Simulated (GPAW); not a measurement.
SnAs:

```xyz
2
Lattice="0.0000 2.8405 2.8405 2.8405 0.0000 2.8405 2.8405 2.8405 0.0000" Properties=species:S:1:pos:R:3 pbc="T T T"
Sn    0.0000    0.0000    0.0000
As    2.8405    2.8405    2.8405
```

- Program: GPAW 26.7.0
- Task: relaxation of cell and atoms
- Functional: revPBE
- Potentials or basis: the program's PAW data sets (release 1.2.1) made for this functional
- Cutoff: 600 eV
- Basis: pw
- k mesh: 8 × 8 × 8
- Occupations: fermi-dirac, width 0.05 eV
- Spin: no spin polarisation

At the start: pressure 5.9 GPa; volume 22.92 Å³/atom.

Where does the relaxation end?

Over 4 steps the energy falls by 33.8 meV/atom and the volume is 24.86 Å³/atom (+8.5 %); space group Fm-3m (No. 225, to 0.05 Å).

The path:
| step | energy change (eV) | largest force (eV/Å) | pressure (GPa) | volume (Å³) |
| --- | --- | --- | --- | --- |
| 1 | 0.0000 | 0.0000 | 5.90 | 45.84 |
| 2 | -0.0270 | 0.0000 | 4.43 | 46.67 |
| 3 | -0.0674 | 0.0000 | 0.30 | 49.50 |
| 4 | -0.0677 | 0.0000 | 0.02 | 49.72 |

Final structure:
```yaml
crystal:
  lattice:
    - [0.00000, 2.91863, 2.91863]
    - [2.91863, 0.00000, 2.91863]
    - [2.91863, 2.91863, 0.00000]
  atoms:
    - { symbol: Sn, position: [0.00000, 0.00000, 0.00000] }
    - { symbol: As, position: [0.50000, 0.50000, 0.50000] }
```

Caveat: the real-space grid changes only in steps as the cell moves.

Timing: the revPBE cell relaxation behind this (2 atoms in its input) took 65 s on one thread of Arm Neoverse V1. The host was shared, so the time is rough.
